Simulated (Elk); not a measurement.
# RbCl under changes of volume

One of the cells (35.094 Å³/atom); the others are scaled copies at fixed shape and fractional positions:

```xyz
2
Lattice="0.0000 3.2740 3.2740 3.2740 0.0000 3.2740 3.2740 3.2740 0.0000" Properties=species:S:1:pos:R:3 pbc="T T T"
Rb    0.0000    0.0000    0.0000
Cl    3.2740    3.2740    3.2740
```

* Program: Elk 11.2.3 (patched build)
* Functional: LDA
* Potentials or basis: APW+lo converged
* rgkmax: 10
* k mesh: 7 × 7 × 7
* Occupations: fermi-dirac, width 0.05 eV
* Spin: no spin polarisation

```csv
volume (Å³/atom),energy over the lowest point (meV/atom),gap on the mesh (eV)
32.989,0.00,4.79
33.690,?,?
34.392,6.55,4.66
35.094,12.05,4.60
35.796,18.81,4.54
36.498,26.64,4.48
37.200,35.42,4.42
```

What does the run at 33.690 Å³/atom give?

Energy over the lowest point 2.46 meV/atom; gap on the mesh 4.72 eV.

Worked out: A Birch-Murnaghan fit of order 3 (a polynomial in V^(-2/3)) to the other rows has its minimum at 32.42 Å³/atom, just outside them, with B0 = V·E''(V) = 22 GPa and B' = 5.1. It gives 2.46 meV/atom at 33.690 Å³/atom, against the run's 2.46. A straight line through the other rows of the gap, of slope -3.07 eV per unit of ln V (its deformation potential), gives 4.72 eV, against the run's 4.72.

Energies are extrapolated to zero smearing.

Caveats: an odd mesh through Γ misses points on the zone boundary, where band edges often lie (some runs). Spin-orbit coupling on Rb is left out.

Timing: 7 timed runs behind this (LDA equation of state; inputs of 2 atoms) needed 41 to 48 s of wall time each (median 44 s), on 2 threads of Arm Neoverse V1. Launch command: `OMP_NUM_THREADS=2 elk`. The hosts were shared with other jobs.
